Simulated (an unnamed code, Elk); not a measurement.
**Sr: Kohn–Sham core eigenvalues**

```xyz
1
Lattice="0.0000 3.0336 3.0336 3.0336 0.0000 3.0336 3.0336 3.0336 0.0000" Properties=species:S:1:pos:R:3 pbc="T T T"
Sr    0.0000    0.0000    0.0000
```

The conventional cell has a = 6.067 Å, b = 6.067 Å, c = 6.067 Å, α = 90.00°, β = 90.00°, γ = 90.00°. Sr (atom 1) is surrounded by 12 Sr at 4.29 Å.

Structure from Materials Project entry mp-76 (possibly hypothetical), not relaxed further.

These are results of Elk 11.2.3 with local patches, DFT, PBE, all-electron APW+lo, Dirac cores, scalar-relativistic bands, not measurements.

Sampling and basis: a Γ-centred 8×8×8 k mesh, Fermi–Dirac smearing of 0.0272 eV, R·Kmax = 8 on the mean sphere radius, lmax = 10, no spin polarisation; local orbitals for empty d or f shells were added to the species files; the unnamed code's LAPW agrees with Elk's plain run of this crystal in finding no gap (where the two part, Elk's levels and gaps are left out).

Levels are Kohn–Sham eigenvalues in eV below the Fermi level. Cores are solved by the Dirac equation on point nuclei, without Breit or QED terms; the bands are scalar-relativistic. These are initial-state values: measured binding energies are usually larger (except deep s levels of the heaviest atoms), while splittings and shifts carry over better.

(1) List the core levels of Sr.

(2) What are the spin–orbit splittings of the core shells of Sr?

## Answers

(1) 1s 15926.8, 2s 2152.5, 2p1/2 1958.47, 2p3/2 1890.06, 3s 329.29, 3p1/2 258.83, 3p3/2 248.34, 3d3/2 124.71, 3d5/2 122.88.

(2) 2p 68.4 eV, 3p 10.5 eV, 3d 1.8 eV.

Wall time: unnamed code, 2.7 s on one thread (processor not recorded). The unnamed code was a development build.
